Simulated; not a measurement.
# Cu3Pd (Pm-3m): further runs

The runs below take Cu3Pd through phonons, elastic constants, with PBEsol.

Program: an electronic-structure code. These are calculated values, not measurements. Logs are shortened: lines on timing, memory, paths and dates and some standing lists are left out, and cuts for length are marked.

## 1. The structure

The structure is cubic, space group Pm-3m (No. 221). The conventional cell has a = 3.690 Å, b = 3.690 Å, c = 3.690 Å, α = 90.00°, β = 90.00°, γ = 90.00°. Pd (site symmetry m-3m) has 12 Cu at 2.61 Å as nearest neighbours. Cu (site symmetry 4/mmm) is surrounded by 4 Pd at 2.61 Å and 8 Cu at 2.61 Å.

## 2. Phonons, PBEsol

input.yaml reads:

```yaml
crystal:
  lattice:
    - [3.69, 0.0, 0.0]
    - [0.0, 3.69, 0.0]
    - [0.0, 0.0, 3.69]
  atoms:
    - { symbol: Pd, position: [0.0, 0.0, 0.0] }
    - { symbol: Cu, position: [0.5, 0.5, 0.0] }
    - { symbol: Cu, position: [0.5, 0.0, 0.5] }
    - { symbol: Cu, position: [0.0, 0.5, 0.5] }
hamiltonian:
  xc: pbesol
  pseudopotentials: { kind: paw }
kpoints:
  mp_grid: { grid: [6, 6, 6] }
scf:
  occupations: { method: fermi_dirac, width: 0.05 }
phonons:
  method: dfpt
```

Potentials or basis: built-in PAW.

Run with:

```bash
$ dft run input.yaml --threads 2 --pin off --max-ram 5632MiB --backend cpu --events-out ev --progress --plain --runs-dir out
```

What it wrote:

```text
Warning: RAYON_NUM_THREADS=2 ignored (pool sized by the plan → 2); use --threads N
zone centre: on kpoints.mp_grid the ground state, and the responses unless they are solved on pairs of k-points, stand on 64 of the mesh's 216 k-points, reduced under 8 symmetry operations, with k and −k counted as one. Each operation leaves every solved displacement unchanged or reverses it
Engine: dft, x86_64-unknown-linux-gnu
Pseudopotentials: kind: paw
Pseudopotential: Pd, paw, valence charge 18, recommended cutoff 420 eV (normal), Pd.paw
Pseudopotential: Cu, paw, valence charge 19, recommended cutoff 420 eV (normal), Cu.paw
Functional definition: PBEsol
  exchange = pbesol_x
  correlation = pbesol_c
Crystal: 4 atoms, lattice volume = 50.243 Å³
Basis set: ecut = 420 eV, 1021 PW (Γ), exchange–correlation on 50×50×50 points (8 copies of the dense FFT grid, shifted against one another)
Bands: 45, of which v1, the nominal top of the filled ones, is band 38 counted from 1 (37 counted from 0)
Symmetry: 48 space group operations
k-points: 64 of 216 (irreducible under 8 space group operations)
Non-local potential: Pd, projectors of the file, l = 0: 2, l = 1: 2, l = 2: 2, l = 3: 1
Non-local potential: Cu, projectors of the file, l = 0: 3, l = 1: 2, l = 2: 3, l = 3: 1
PAW form: soft (Blöchl's): semilocal exchange-correlation on the pseudo side does not see the compensation charge
PAW frozen core: Pd, regenerated for the run's functional, and the local potential with it (the file was generated under x = pbe(κ = 0.804, μ = 0.2195149727645171), c = pbe(β = 0.06672455060314922))
PAW frozen core: Cu, regenerated for the run's functional, and the local potential with it (the file was generated under x = pbe(κ = 0.804, μ = 0.2195149727645171), c = pbe(β = 0.06672455060314922))
PAW one-centre angular grid: Pd, 590 points (default); XC on 64 Gauss nodes
PAW one-centre angular grid: Cu, 590 points (default); XC on 64 Gauss nodes
Initial density: superposition of atomic densities (neutral atoms: chi_scale 0, normalization atom), corrected by the library's trained network
Initial wavefunctions: pseudopotential atomic-orbital guess
Functional: x = pbesol(κ = 0.804, μ = 0.12345679012345678), c = pbesol(β = 0.046)
SCF iter   1: F=—  HF=-26673.363632 eV  |F-HF|=—  |Δ(HF+E_count)|=         —  Δρ=1.94e-2  dr2=1.04e-1  ethr=1.77e-3  ⟨swp⟩=6.4  Hψ=10302  notcnv=0  defer=4
preconditioner: auto → Resta (q_TF=auto, 2.917 Å⁻¹)  ε∞=13.7  [insulator: Δε(μ)=0.119 eV  Ē_g=9.644 eV  σ=0.050 eV  W_gap=0.53  n_scr=18 (ndim 8)  ℏωp=34.4 eV  f_vac=0.000  D(μ)=1.48/eV (n_scr^D=6)  ε∞_Penn≈13.7]
SCF iter   2: F=—  HF=-26673.341857 eV  |F-HF|=—  |Δ(HF+E_count)|=   2.18e-2  Δρ=2.73e-3  dr2=2.88e-3  ethr=1.39e-4  ⟨swp⟩=2.0  Hψ=4906  notcnv=0  defer=124
preconditioner: auto → Kerker (q_TF=auto, 2.917 Å⁻¹)  [metal: Δε(μ)=0.081 eV  Ē_g=9.709 eV  σ=0.050 eV  W_gap=0.38  n_scr=18 (ndim 8)  ℏωp=34.4 eV  f_vac=0.000  D(μ)=1.63/eV (n_scr^D=18)]
SCF iter   3: F=—  HF=-26673.340637 eV  |F-HF|=—  |Δ(HF+E_count)|=   1.22e-3  Δρ=2.25e-3  dr2=1.87e-3  ethr=3.84e-6  ⟨swp⟩=2.2  Hψ=4509  notcnv=0  defer=124
SCF iter   4: F=—  HF=-26673.340043 eV  |F-HF|=—  |Δ(HF+E_count)|=   5.94e-4  Δρ=2.98e-4  dr2=5.48e-5  ethr=2.50e-6  ⟨swp⟩=2.4  Hψ=3693  notcnv=0  defer=124
SCF iter   5: F=—  HF=-26673.340082 eV  |F-HF|=—  |Δ(HF+E_count)|=   3.85e-5  Δρ=1.26e-4  dr2=1.06e-5  ethr=7.30e-8  ⟨swp⟩=2.0  Hψ=4091  notcnv=0  defer=124
SCF iter   6: F=—  HF=-26673.340086 eV  |F-HF|=—  |Δ(HF+E_count)|=   4.34e-6  Δρ=3.81e-5  dr2=9.82e-7  ethr=1.41e-8  ⟨swp⟩=2.5  Hψ=4536  notcnv=0  defer=124
SCF iter   7: F=—  HF=-26673.340087 eV  |F-HF|=—  |Δ(HF+E_count)|=   9.05e-7  Δρ=1.42e-5  dr2=1.98e-7  ethr=1.31e-9  ⟨swp⟩=2.1  Hψ=4266  notcnv=0  defer=124
SCF iter   8: F=—  HF=-26673.340087 eV  |F-HF|=—  |Δ(HF+E_count)|=   5.12e-8  Δρ=3.18e-6  dr2=7.00e-9  ethr=2.63e-10  ⟨swp⟩=2.1  Hψ=3563  notcnv=0  defer=124
SCF iter   9: F=—  HF=-26673.340087 eV  |F-HF|=—  |Δ(HF+E_count)|=   2.14e-9  Δρ=1.02e-6  dr2=6.28e-10  ethr=9.33e-12  ⟨swp⟩=2.1  Hψ=4152  notcnv=0  defer=124
SCF iter  10: F=—  HF=-26673.340087 eV  |F-HF|=—  |Δ(HF+E_count)|=  1.46e-10  Δρ=2.85e-7  dr2=3.81e-11  ethr=1.00e-12  ⟨swp⟩=2.0  Hψ=3051  notcnv=0  defer=124
SCF iter  11: F=-26673.340087 eV  HF=-26673.340087 eV  |F-HF|=3.64e-12  |Δ(HF+E_count)|=  1.46e-11  Δρ=1.06e-7  dr2=4.09e-12  ethr=1.00e-12  ⟨swp⟩=8.8  Hψ=14295  notcnv=0
SCF 1 converged in 11 iterations: F = -26673.340087 eV  dr2 = 4.09e-12
DFPT response loops at Γ: preconditioner auto → Kerker (q_TF=auto, 2.917 Å⁻¹) (partly filled bands, converged f_vac=0.000); β = 1.00, the filter's whole step (`scf.mixing.beta` (0.50) is not read by the response loops under this deck's `scf.mixing.preconditioner`; to damp them name `kerker` or `kerker_dos`, under which they read `scf.mixing.beta`, and type it under 1.00, their step now; both keys bind the ground state too); Broyden in place of MSR1
SCF converged after 11 iterations
Free energy (F): -26673.340087 eV
Harris-Foulkes:  -26673.340087 eV  (|F-HF|=3.64e-12)
Internal energy: -26673.326990 eV  (E = F + TS)
E sigma→0 (E₀):  -26673.333538 eV
Entropy (-TS):   -0.013097 eV (-3.274 meV/atom)
Fermi energy:    17.287950 eV
--- Per-component energies (eV) ---
  E_band       = -1204.621961
  E_kinetic    = 1414.580582
  E_local      = -14026.795832  (includes V_loc(G=0)·N_el)
  E_nonlocal   = 1397.443241
  E_hartree    = 6125.638225
  E_xc         = -434.511003
  E_vxc        = -557.013448  (∫ρ·V_xc dr)
  E_paw        = -8567.200051  (= ΣΔE_a)
  E_vpaw       = -1684.114015  (= ΣTr[D̂ρ^β])
  E_aug_tail   = 0.000812  (compensation charges beyond the density's cutoff)
  E_ewald      = -12583.404094
  E_core_change = 0.921131  (= ΣΔE_core)
  E_smearing   = -0.013097  (= −TS)
  E_closure    = 0.000000  (closes the sum)
  Σ components = -26673.340087   (vs F -26673.340087, Δ=0.00e0)
--- Band table (eV; the first three rows and the last of 64) ---
  k-point 0: bands = ["-94.5325", "-94.5222", "-94.5222", "-66.8127", "-52.0976", "-52.0976", "-52.0976", "-52.0348", "-52.0348", "-52.0348", "-52.0275", "-52.0275", "-52.0275", "-32.5668", "-32.5668", "-32.5668", "8.6335", "12.1792", "12.1792", "12.9189", "12.9189", "12.9189", "13.0287", "14.6462", "14.6462", "14.6462", "15.5433", "15.5433", "16.0303", "16.1450", "16.1450", "16.1450", "16.4950", "16.4950", "16.9184", "16.9184", "16.9184", "19.3394", "19.3394", "19.3394", "25.5543", "25.5942", "25.5942", "29.3463", "29.3463"]
  k-point 1: bands = ["-94.5319", "-94.5228", "-94.5222", "-66.8127", "-52.0960", "-52.0960", "-52.0946", "-52.0354", "-52.0354", "-52.0349", "-52.0307", "-52.0286", "-52.0286", "-32.5688", "-32.5668", "-32.5668", "8.9692", "12.2980", "12.3360", "13.0154", "13.0337", "13.0337", "13.1271", "14.5360", "14.7334", "14.7334", "15.4499", "15.5750", "15.7740", "15.7740", "15.9384", "16.1452", "16.3109", "16.3991", "16.4586", "16.4586", "16.9121", "17.9270", "20.2884", "20.2884", "25.5303", "25.6188", "27.6106", "28.7254", "28.8112"]
  k-point 2: bands = ["-94.5303", "-94.5243", "-94.5222", "-66.8126", "-52.0924", "-52.0924", "-52.0874", "-52.0381", "-52.0374", "-52.0374", "-52.0351", "-52.0301", "-52.0301", "-32.5727", "-32.5668", "-32.5668", "9.9267", "12.2670", "12.7053", "13.2702", "13.3725", "13.3725", "13.4321", "14.2531", "14.8988", "14.8988", "14.9980", "14.9980", "15.2176", "15.6024", "15.6319", "15.7102", "15.9131", "15.9131", "16.1456", "16.2266", "16.2432", "16.9004", "22.1458", "22.1458", "25.3729", "25.7819", "26.7195", "26.7195", "27.8544"]
  k-point 63: bands = ["-94.5256", "-94.5256", "-94.5256", "-66.8121", "-52.1311", "-52.0636", "-52.0636", "-52.0636", "-52.0585", "-52.0585", "-52.0147", "-52.0147", "-52.0147", "-32.5723", "-32.5723", "-32.5723", "12.0270", "12.0270", "12.0270", "13.0431", "14.4325", "14.4325", "14.5961", "14.5961", "14.5961", "14.6896", "14.6896", "14.6896", "16.0259", "16.0259", "16.0259", "16.4386", "16.4386", "16.4386", "16.4451", "16.5807", "16.5807", "17.1186", "17.1186", "17.1186", "22.1786", "22.1786", "22.1786", "22.8578", "36.8126"]
--- Phonons (Γ-DFPT): 3 representative perturbations + reference, on 64 of 216 k-points (Σ response iterations 12) ---
  k mesh reduced under 8 symmetry operations, with k and −k counted as one. Each operation leaves every solved displacement unchanged or reverses it
  ASR residual: 1.228e-4 → 0.000e0 eV/Å²; symmetrization residual: 1.573e-5 eV/Å²
  ASR residual per site (eV/Å²): 1.23e-4 1.05e-4 1.05e-4 1.05e-4
  Γ frequencies (cm⁻¹): 0.00 0.00 0.00 144.37 144.37 144.37 173.06 173.06 173.06 232.70 232.70 232.70
  non-analytic LO–TO correction: not included (Born effective charges unavailable; polar crystals: no LO–TO splitting at Γ)
```

Run time: 54 s. Hardware: 2 threads of AMD EPYC 7R43 (Zen 3), shared host; peak memory 0.78 GiB.

Results:

| Property | Result |
| --- | --- |
| Free energy | -26673.3401 eV |
| Band gap on the k mesh | none (metal or under the smearing width) |
| Highest phonon frequency at Γ | 233 cm⁻¹ |

Phonon frequencies in cm⁻¹ (negative: imaginary):
```tsv
q point	frequencies
(0.000, 0.000, 0.000)	0 0 0 144 144 144 173 173 173 233 233 233
```

Caveat: the PAW data sets come from PBE, with cores solved anew for the run's functional, which leaves a small shift of forces and pressure.

## 3. Elastic constants, PBEsol

Changes to input.yaml since step 2:

```diff
@@ -17,3 +17,7 @@
   occupations: { method: fermi_dirac, width: 0.05 }
-phonons:
-  method: dfpt
+output:
+  forces: true
+  stress: true
+elastic:
+  mode: clamped_ion
+  stencil: two_point
```

Potentials or basis: built-in PAW.

Run with:

```bash
$ dft run input.yaml --threads 2 --pin off --max-ram 5632MiB --backend cpu --events-out ev --progress --plain --runs-dir out
```

What it wrote:

```text
Warning: RAYON_NUM_THREADS=2 ignored (pool sized by the plan → 2); use --threads N
[... 7 set-up lines as earlier in the session ...]
Crystal: 4 atoms, lattice volume = 50.243 Å³
Basis set: ecut = 420 eV, 1021 PW (Γ), exchange–correlation on 50×50×50 points (8 copies of the dense FFT grid, shifted against one another)
Bands: 45, of which v1, the nominal top of the filled ones, is band 38 counted from 1 (37 counted from 0)
[... 1 set-up line as earlier in the session ...]
Space group: Pm-3m (ITA 221), of the structure as read, at distance tolerance 3.7e-5 Å
k-points: 20 of 216
[... 6 set-up lines as earlier in the session ...]
[... 115 lines left out ...]
        0.000000      -4.970357       0.000000
        0.000000       0.000000      -4.970357
  P = ⅓ Tr σ = -4.9704 GPa (-49.704 kbar)
--- Band table (eV; the first three rows and the last of 20) ---
  k-point 0: bands = ["-94.5325", "-94.5222", "-94.5222", "-66.8127", "-52.0976", "-52.0976", "-52.0976", "-52.0348", "-52.0348", "-52.0348", "-52.0275", "-52.0275", "-52.0275", "-32.5668", "-32.5668", "-32.5668", "8.6335", "12.1792", "12.1792", "12.9189", "12.9189", "12.9189", "13.0287", "14.6462", "14.6462", "14.6462", "15.5432", "15.5432", "16.0303", "16.1450", "16.1450", "16.1450", "16.4950", "16.4950", "16.9184", "16.9184", "16.9184", "19.3394", "19.3394", "19.3394", "25.5543", "25.5942", "25.5942", "29.3463", "29.3463"]
  k-point 1: bands = ["-94.5319", "-94.5228", "-94.5222", "-66.8127", "-52.0960", "-52.0960", "-52.0946", "-52.0354", "-52.0354", "-52.0349", "-52.0307", "-52.0286", "-52.0286", "-32.5688", "-32.5668", "-32.5668", "8.9692", "12.2980", "12.3360", "13.0154", "13.0337", "13.0337", "13.1271", "14.5360", "14.7334", "14.7334", "15.4499", "15.5750", "15.7740", "15.7740", "15.9384", "16.1452", "16.3109", "16.3991", "16.4586", "16.4586", "16.9121", "17.9270", "20.2884", "20.2884", "25.5303", "25.6188", "27.6106", "28.7254", "28.8112"]
  k-point 2: bands = ["-94.5303", "-94.5243", "-94.5222", "-66.8126", "-52.0924", "-52.0924", "-52.0874", "-52.0381", "-52.0374", "-52.0374", "-52.0351", "-52.0301", "-52.0301", "-32.5727", "-32.5668", "-32.5668", "9.9267", "12.2670", "12.7053", "13.2702", "13.3725", "13.3725", "13.4321", "14.2531", "14.8988", "14.8988", "14.9980", "14.9980", "15.2176", "15.6024", "15.6319", "15.7102", "15.9131", "15.9131", "16.1456", "16.2266", "16.2432", "16.9004", "22.1458", "22.1458", "25.3729", "25.7819", "26.7195", "26.7195", "27.8544"]
  k-point 19: bands = ["-94.5256", "-94.5256", "-94.5256", "-66.8121", "-52.1311", "-52.0636", "-52.0636", "-52.0636", "-52.0585", "-52.0585", "-52.0147", "-52.0147", "-52.0147", "-32.5723", "-32.5723", "-32.5723", "12.0270", "12.0270", "12.0270", "13.0431", "14.4325", "14.4325", "14.5961", "14.5961", "14.5961", "14.6896", "14.6896", "14.6896", "16.0259", "16.0259", "16.0259", "16.4386", "16.4386", "16.4386", "16.4451", "16.5807", "16.5807", "17.1186", "17.1186", "17.1186", "22.1786", "22.1786", "22.1786", "22.8578", "36.8126"]
--- Elastic constants: 2 strain directions × 2 members + reference (group order 48) ---
  dense FFT box of the reference and of every strained cell: 25×25×25
  strains applied: 11, 23; error gains: componentwise 1.00 (the most a stress slope's error grows in a printed constant), spectral 1.73 (1 for all six strains in a standard setting)
  C = ∂σ_k/∂η_j (tension-positive GPa; Voigt order 11 22 33 23 13 12):
       194.063    130.092    130.092     -0.000     -0.000     -0.000
       130.092    194.063    130.092     -0.000     -0.000     -0.000
       130.092    130.092    194.063     -0.000     -0.000     -0.000
        -0.000     -0.000      0.000     66.679     -0.000      0.000
         0.000      0.000     -0.000      0.000     66.679     -0.000
        -0.000     -0.000     -0.000      0.000      0.000     66.679
  reference stress σ⁰ (GPa):      4.970      4.970      4.970     -0.000     -0.000     -0.000
  C* (energy form; C + prestress term) asymmetry max|C*_kj − C*_jk| = 2.842e-14 GPa — a small one proves nothing (zero by symmetry where the batch's group is 432, −43m or m−3m); a large one is finite-difference/SCF noise where every solve meets its electron count
  moduli (Voigt/Reuss/Hill, GPa): K = 151.42/151.42/151.42   G = 52.80/46.50/49.65   E = 134.28   ν = 0.352
  mechanically stable: yes (min eigenvalue of sym C = 63.97 GPa)
  strain η (Voigt 11):  stress-route row diagonal C_11 = 194.06 GPa, energy-path curvature d²(F+E_count+ΔE)/dδ²/Ω₀ = 192.38 GPa
         δ    σ_11 (GPa)             F (eV)   n_scf  n_hpsi   n_pw
    -2.000e-3       4.5819      -26673.3431084      12   39350   1000
     2.000e-3       5.3582      -26673.3368641       9   32941   1021
  strain η (Voigt 23):  stress-route row diagonal C_44 = 66.68 GPa, energy-path curvature d²(F+E_count+ΔE)/dδ²/Ω₀ = 61.56 GPa
         δ    σ_23 (GPa)             F (eV)   n_scf  n_hpsi   n_pw
    -2.000e-3      -0.1334      -26673.3400646       9   42145   1000
     2.000e-3       0.1334      -26673.3400646       9   38832   1000
```

Wall time 27 s (2 threads of AMD EPYC 7R43 (Zen 3), shared host); peak memory 0.46 GiB.

Results:

```yaml
Free_energy: -26673.3401 eV
Pressure: -5.0 GPa
Band_gap_on_the_k_mesh: none (metal or under the smearing width)
Clamped-ion_elastic_constants_C11_C12_C44: 194, 130, 67 GPa
Voigt_bulk_modulus: 151 GPa
```

Elastic tensor in Voigt notation (GPa, ions clamped, in the Cartesian axes of the cell as first typed):
```
194 130 130   0   0   0
130 194 130   0   0   0
130 130 194   0   0   0
  0   0   0  67   0   0
  0   0   0   0  67   0
  0   0   0   0   0  67
```

Caveat: the cell is more than 3 GPa from zero pressure, which shifts response properties; elastic constants of metals need much finer meshes, so these are rough; the PAW data sets come from PBE, with cores solved anew for the run's functional, which leaves a small shift of forces and pressure.
